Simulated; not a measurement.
# LaTe under changes of volume

One of the cells (33.324 Å³/atom); the others are scaled copies at fixed shape and fractional positions:

```
La Te
1.0
     0.00000    3.21800    3.21800
     3.21800    0.00000    3.21800
     3.21800    3.21800    0.00000
La Te
1 1
Direct
  0.00000 0.00000 0.00000
  0.50000 0.50000 0.50000
```

- Program: an electronic-structure code
- Functional: PBEsol
- Potentials or basis: all-electron LAPW, scalar-relativistic
- Cutoff: 177 eV (chosen from the basis error)
- Basis error allowed: 0.0005 eV/atom
- k mesh: 7 × 7 × 7
- Occupations: fermi-dirac, width 0.05 eV
- Spin: no spin polarisation

```tsv
volume (Å³/atom)	energy over the lowest point (meV/atom)	pressure (GPa)
31.325	11.05	2.8
31.991	2.60	1.3
32.658	0.00	0.0
33.324	?	?
33.991	9.95	-2.3
34.657	21.43	-3.2
35.324	36.64	-4.0
```

Task: What does the run at 33.324 Å³/atom give?

Result: Energy over the lowest point 2.64 meV/atom; pressure -1.2 GPa.

Worked out: A Birch-Murnaghan fit of order 3 (a polynomial in V^(-2/3)) to the other rows has its minimum at 32.64 Å³/atom with B0 = V·E''(V) = 62 GPa and B' = 4.6. It gives 2.64 meV/atom at 33.324 Å³/atom, against the run's 2.64, and -dE/dV = -1.2 GPa, against -1.2.

Energies are extrapolated to zero smearing.

Time and hardware: 7 timed runs behind this (PBEsol single point; inputs of 2 atoms) needed 4.1 to 4.2 s of wall time each (median 4.2 s), on 2 threads of Arm Neoverse V2. Launch command: `dft run input.yaml --threads 2 --pin off --max-ram 6144MiB --backend cpu --events-out ev --progress --plain --runs-dir out`. The hosts were shared with other jobs. The program was a development build.
